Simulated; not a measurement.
A plane-wave DFT run (scalar-relativistic PAW potentials unless the input names others): input and command.

```yaml
crystal:
  lattice:
    - [6.7607252467, 0.0, 0.0]
    - [-3.3803626233, 5.8549598116, 0.0]
    - [0.0, 0.0, 3.4586784287]
  atoms:
    - { symbol: Ge, position: [0.7009063681, 0.3283596233, 0.0] }
    - { symbol: Ge, position: [0.3675730347, 0.6616929567, 0.0] }
    - { symbol: Ge, position: [0.0342397014, -0.00497371, 0.5] }
    - { symbol: Pt, position: [0.6229372121, 0.0, 0.5] }
    - { symbol: Pt, position: [0.3770627879, 0.3770627879, 0.5] }
    - { symbol: Pt, position: [1.0, 0.6229372121, 0.5] }
    - { symbol: Pt, position: [0.0, 0.2849128372, 0.0] }
    - { symbol: Pt, position: [0.7150871628, 0.7150871628, 0.0] }
    - { symbol: Pt, position: [0.2849128372, 0.0, 0.0] }
basis:
  ecutwfc: 420
kpoints:
  mp_grid: { grid: [6, 6, 12] }
hamiltonian:
  xc: pbesol
scf:
  occupations: { method: gaussian, width: 0.15 }
  max_iter: many
output:
  forces: true
  eigenvalues: true
  stress: true
```

```bash
dft run input.yaml --threads 2 --pin off --max-ram 5120MiB --backend cpu --events-out ev --progress --plain --runs-dir out
```

Problem. What is wrong with this input?

Solution. The program refuses it, because of a value of the wrong type (scf.max_iter: not typed → "many"). Without that key it is accepted.

Abridged log:
```
Error: YAML parse error: error: line 24 column 13: invalid u64
  --> <input>:24:13
   |
22 | scf:
23 |   occupations: { method: gaussian, width: 0.15 }
24 |   max_iter: many
   |             ^ invalid u64
25 | output:
26 |   forces: true
   |
```